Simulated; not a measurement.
Write a Python script for the program's Python interface that makes a formation energy from the elements of Li2HfO3 and its elements. Use (first run): PBEsol, PAW, cutoff 327 eV, Gaussian smearing of 0.05 eV.

`formation.py`:
```python
'''Is Li2HfO3 bound against its elements, after relaxing atoms and volume at fixed cell shape.'''

from collections import Counter
import warnings

import dft
import numpy as np

MAX_ITERATIONS = 100
N_EMPTY = 16
KSPACING = 0.3
FILLING = 'gaussian'
SIGMA = 0.05

POLARISED = {'O2'}

GASES = {'O2'}


def compute(name, crystal):
    calc = crystal.calculation()
    calc = calc.functional(dft.Functional.PBESOL).basis(12 * dft.Ha)
    calc = calc.initial_density(normalization='atom')
    calc = calc.scf(max_iterations=MAX_ITERATIONS, extra_bands=N_EMPTY)
    calc = calc.kpoints(spacing=KSPACING).occupations(FILLING, width=SIGMA)
    calc = calc.stress()
    if name in POLARISED:
        calc = calc.spin('collinear')
    if name in GASES:
        return calc.kpoints(1, 1, 1).relax(force_tolerance=0.03, max_steps=40).run()
    calc = calc.relax(force_tolerance=0.03, max_steps=40, fix_cell=['shape'])
    return calc.run()


def counts(outcome):
    return Counter(site.symbol for site in outcome.lattice.sites)

def formation_energy(outcome, mu):
    n = counts(outcome)
    return (outcome.report['energy_sigma0_ev'] - sum(k * mu[element] for element, k in n.items())) / sum(n.values())


def volume_per_atom(outcome):
    return abs(np.linalg.det(outcome.lattice.cell_ang)) / len(outcome.lattice.sites)

warnings.simplefilter('ignore', dft.DeckWarning)

phases = {}
li2hfo3 = (
    dft.Lattice.of((4.82065, -2.09637, 0.0), (4.82065, 2.09637, 0.0), (-0.06918, 0.0, 3.20721))
    .atom('Li', (0.65669, 0.65669, 0.50719))
    .atom('Li', (0.34331, 0.34331, 0.49281))
    .atom('Hf', (0.0, 0.0, 0.0))
    .atom('O', (0.85976, 0.85976, 0.49067))
    .atom('O', (0.5, 0.5, 0.0))
    .atom('O', (0.14024, 0.14024, 0.50933))
)
phases['Li2HfO3'] = li2hfo3
li = (
    dft.Lattice.bcc(3.5093)
    .space_group(229)
    .atom('Li', (0.0, 0.0, 0.0))
    .primitive()
)
phases['Li'] = li
hf = (
    dft.Lattice.from_parameters(3.1967, 3.1967, 5.0578, alpha=90.0, beta=90.0, gamma=120.0)
    .atom('Hf', (1 / 3, 2 / 3, 0.25))
    .atom('Hf', (2 / 3, 1 / 3, 0.75))
)
phases['Hf'] = hf
o2 = (
    dft.Lattice.orthorhombic(9.0, 9.5, 10.0)
    .space_group(47, hermann_mauguin='Pmmm')
    .atom('O', (0.5, 0.5, 0.4385))
    .moments(O=1.0)
)
phases['O2'] = o2

done = {name: compute(name, crystal) for name, crystal in phases.items()}

# energy of one atom in its reference phase
references = {'Li': 'Li', 'Hf': 'Hf', 'O': 'O2'}
mu = {element: done[name].report['energy_sigma0_ev'] / len(done[name].lattice.sites) for element, name in references.items()}

target = done['Li2HfO3']
heat = formation_energy(target, mu)
for element, value in mu.items():
    print(f'mu({element}) = {value:.4f} eV from {references[element]}, {volume_per_atom(done[references[element]]):.2f} A^3/atom')
print(f'formation energy of Li2HfO3: {heat:.4f} eV/atom = {96.4853 * heat:.1f} kJ/mol of atoms')
# gas references are bare DFT energies, without zero-point or fitted corrections
```

```console
$ python formation.py
--- The result so far, ahead of a search for a lower minimum behind the relaxation; the run's own can be another ---
--- Relaxed structure (4 steps of the walk, 4 accepted, 0 SCFs on fresh bases) ---
  F+E_penalty+E_count = -1116.12139850 eV   max|allowed force component| = 1.840e-2 eV/Å
  atoms:
    - { symbol: O, position: [0.4999999999999999, 0.49999999999999994, 0.43943225956576626] }
    - { symbol: O, position: [0.4999999999999999, 0.49999999999999994, 0.5605677404342337] }
mu(Li) = -202.9987 eV from Li, 20.24 A^3/atom
mu(Hf) = -15598.0107 eV from Hf, 21.66 A^3/atom
mu(O) = -558.0607 eV from O2, 427.50 A^3/atom
formation energy of Li2HfO3: -2.8377 eV/atom = -273.8 kJ/mol of atoms
```

The formation energy is -2.838 eV an atom (-273.8 kJ per mole of atoms), so Li2HfO3 lies below the reference phases.

Notes:
- The settings weren't tested for convergence.
- The cutoff lies under the one recommended for these potentials.
- Other magnetic orders than the one started from may lie lower.
- For the metals among these phases the mesh is modest: differences between phases can be off by up to 40 meV an atom.
- The program warned that this SCF threshold is loose for forces or stresses.
- Atoms and volume are relaxed with the cell's shape held, which in cells of lower than cubic symmetry can hide stresses and shift volumes.
- Spin-orbit coupling, which matters for elements this heavy, is left out.
- The cells come from databases of deposited and of computed structures, and not all need be stable phases.
- The compound is the structure given, not necessarily its lowest; energies are at zero temperature, with no correction for gases. Magnetic phases start from parallel moments and may not end in their lowest magnetic state. A semilocal functional's error on such energies is often 0.05 to 0.1 eV an atom, and 0.1 to 0.3 eV against gases such as O2 or F2.
- The script silences the warnings on its input, which a real study should read.
- Timing: 2 min on 1 thread of Arm Neoverse V1 (shared host), peak memory 0.65 GiB.
